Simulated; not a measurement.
How YN answers to pressure

```
Y N
1.0
     0.00000    2.44836    2.44836
     2.44836    0.00000    2.44836
     2.44836    2.44836    0.00000
Y N
1 1
Direct
  0.00000 0.00000 0.00000
  0.50000 0.50000 0.50000
```

Structure from Materials Project entry mp-2114 (possibly hypothetical), not relaxed further.

These are results of DFT, r2SCAN, all-electron LAPW, scalar-relativistic, not measurements.

Sampling and basis: a Γ-centred 13×13×13 k mesh, Fermi–Dirac smearing of 0.08 eV, basis error target 0.25 meV/atom, no spin polarisation.

The cell is scaled evenly with fractional coordinates held. Semilocal gaps are too small, but their slopes carry over better.

```
V/V(cell)  P (GPa)  gap on the k mesh (eV)
   0.9600     7.40                   0.542
   0.9800     3.45                   0.579
   1.0000    -0.11                   0.613
   1.0200    -3.32                   0.644
```

Q: From the rows at 0.9800 and 1.0200, what is the bulk modulus at the cell's volume?

A: B = −ΔP/Δln V = −[(-3.32) − (3.45)]/0.04001 = 169.2 GPa.

Q: What are the gap's volume deformation potential and pressure coefficient?

A: dEg/dln V = (0.644 − 0.579)/0.04001 = 1.62 eV, and dEg/dP = −(dEg/dln V)/B = -9.6 meV/GPa: pressure narrows the gap.

Q: Predict the row at V/V(cell) = 1.0400. How far is a linear estimate of P off?

A: P = -6.21 GPa, gap 0.673 eV. The linear estimate P(cell) − B ln(V/V(cell)) = -6.75 GPa misses by 0.54 GPa, since the modulus falls on expansion.

Time and hardware: 5 timed runs behind this (inputs of 2 atoms) took 35 to 44 s of wall time each (median 35 s), on one thread of Arm Neoverse V1. Launch command: `dft run input.yaml --threads 1 --pin off --max-ram 2048MiB --backend cpu --events-out ev --progress --plain --runs-dir out`. The hosts were shared with other jobs. The program was a development build.
